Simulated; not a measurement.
RbAu (Pm-3m) from a database of computed structures, relaxed with r2SCAN. It is cubic, Pm-3m (No. 221); conventional cell a = 4.100 Å, 34.45 Å³ an atom. Around Rb lie 8 Au at 3.55 Å; around Au lie 8 Rb at 3.55 Å.

The axes x, y and z are those of this cell:
```yaml
crystal:
  lattice:
    - [4.09970, 0.00000, 0.00000]
    - [0.00000, 4.09970, 0.00000]
    - [0.00000, 0.00000, 4.09970]
  atoms:
    - { symbol: Rb, position: [0.50000, 0.50000, 0.50000] }
    - { symbol: Au, position: [0.00000, 0.00000, 0.00000] }
```

Unstrained: r2SCAN gives an indirect gap of 0.536 eV, from R to X; the least direct gap is 1.919 eV at R. The HSE06 gap is indirect, 0.339 eV (R to X), below the direct gap of 1.831 eV at R. Meshes: r2SCAN 6×6×6, HSE06 4×4×4. Strains are changes of length per length. After each strain the atoms were relaxed again with r2SCAN in this cell and within any symmetry left, so distortions that break it or need a larger cell weren't tested; points keep the names that they have in the unstrained zone. No spin polarisation and no zero-point or thermal motion.

Q: Estimate what uniaxial +4.07 % along x, other directions held does to the gap.

A: r2SCAN: the gap goes from 0.536 to 0.551 eV (+0.015 eV); the X points, equivalent before, split by 104 meV, and the conduction bottom lies at those like (1/2, 0, 0). HSE06: the gap goes from 0.339 to 0.366 eV (+0.027 eV); the X points, equivalent before, split by 102 meV, and the conduction bottom lies at those like (1/2, 0, 0). The r2SCAN energy rises by 4.5 meV an atom.

Q: One strain changed the r2SCAN stress by xx +1.51, yy +1.51, zz +1.51 GPa (compression positive) and the gap by -0.208 eV (r2SCAN), -0.241 eV (HSE06). Which kind of strain was it, and roughly how large?

A: Isotropic -2.56 % on every length. The pattern of the stress gives the kind; the size needs the stiffness, so it is an estimate.

Q: Estimate what uniaxial -2.84 % along y, other directions held does to the gap.

A: r2SCAN: the gap goes from 0.536 to 0.428 eV (-0.108 eV); the X points, equivalent before, split by 69 meV, and the conduction bottom lies at those like (0, 0, 1/2). HSE06: the gap goes from 0.339 to 0.223 eV (-0.115 eV); the X points, equivalent before, split by 68 meV, and the conduction bottom lies at those like (0, 0, 1/2). The r2SCAN energy rises by 2.3 meV an atom.

Q: Apply uniaxial +4.47 % along z, other directions held. How far does the gap move, against the unstrained cell?

A: r2SCAN: the gap goes from 0.536 to 0.550 eV (+0.014 eV); the X points, equivalent before, split by 114 meV, and the conduction bottom lies at those like (0, 0, 1/2). HSE06: the gap goes from 0.339 to 0.367 eV (+0.028 eV); the X points, equivalent before, split by 112 meV, and the conduction bottom lies at those like (0, 0, 1/2). The r2SCAN energy rises by 5.4 meV an atom.

Spin-orbit coupling is left out, which matters wherever the heavy atoms make up the band edges.

The meshes of the hybrids are coarse, so their gaps aren't converged to the digits shown.

Wall-clock times with 2 atoms in the input: r2SCAN single point (5 runs), 1.2 to 2.1 s each; HSE06 single point (5 runs), 12 to 15 s each. They ran on 4 threads of Arm Neoverse V2. Launch command: `dft run input.yaml --threads 4 --pin off --max-ram 4608MiB --backend cpu --events-out ev --progress --plain --runs-dir out`. This isn't a like-for-like benchmark. The hosts were shared with other jobs. The program was a development build.
